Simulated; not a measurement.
Runs of the program on NbRh. The structure is orthorhombic, space group Pmma (No. 51). Conventional cell: a = 4.510 Å, b = 2.813 Å, c = 4.808 Å, α = 90.00°, β = 90.00°, γ = 90.00°. Around Rh (site symmetry mm2) lie 8 Nb at 2.74 to 2.83 Å and 4 Rh at 2.80 to 2.81 Å. Nb (site symmetry mm2) is surrounded by 8 Rh at 2.74 to 2.83 Å and 4 Nb at 2.81 to 2.85 Å.

```csv
task,level,cutoff (eV),basis error allowed,pressure (GPa),largest force (eV/Å)
band structure,LDA,235,0.002 eV/atom,-3.4,(a)
band structure,r2SCAN,236,0.002 eV/atom,6.5,0.70
band structure,PBEsol,236,0.002 eV/atom,1.7,0.66
single point,PBEsol,254,0.001 eV/atom,1.7,0.66
```

Alike in all rows: potentials or basis all-electron LAPW, scalar-relativistic; no spin polarisation; cell as given; k mesh 6 × 9 × 6; smearing fermi-dirac 0.05 eV.

Task: Estimate the missing entries.

Result: (a) 0.65.

Not every run made on this cell is shown here.

Run times: 4 timed runs behind this (inputs of 4 atoms) needed 58 to 64 s of wall time each, on 2 threads of Arm Neoverse V1 or Arm Neoverse V2. The hosts were shared with other jobs. The program was a development build.
